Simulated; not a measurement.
A crystal relaxed with r2SCAN in a plane-wave code has space group P3m1 (No. 156) and a = 4.154 Å, c = 6.882 Å.

```csv
atom,site,x,y,z
Zn,1a,0.0000,0.0000,0.0006
Xx,1c,0.6667,0.3333,0.4936
Se,1c,0.6667,0.3333,0.1092
Se,1a,0.0000,0.0000,0.6446
```

r2SCAN gives a direct gap of 1.24 eV at Γ. HSE06 gives a direct gap of 1.72 eV at Γ. Meshes: r2SCAN 12×12×4, HSE06 6×6×4.

Problem. Which element is Xx?
A. Hg
B. Cd
C. Mg

Solution. B. Xx is Cd: ZnCdSe2 (P3m1) from a database of computed structures. Zn has 4 Se at 2.45–2.51 Å; Cd has 4 Se at 2.61–2.65 Å; Se has 3 Zn at 2.51 Å and 1 Cd at 2.65 Å; Se has 1 Zn at 2.45 Å and 3 Cd at 2.61 Å.

The values are computed, spin-unpolarised, and not measurements.

Spin-orbit coupling is left out.

The meshes of the hybrids are coarse, so their gaps aren't converged to the digits shown.

Time and hardware: 7 timed runs behind this (inputs of 4 atoms) needed 14 s to 4 min of wall time each (median 34 s), on 2 threads of Arm Neoverse V2. The hosts were shared with other jobs. The program was a development build.
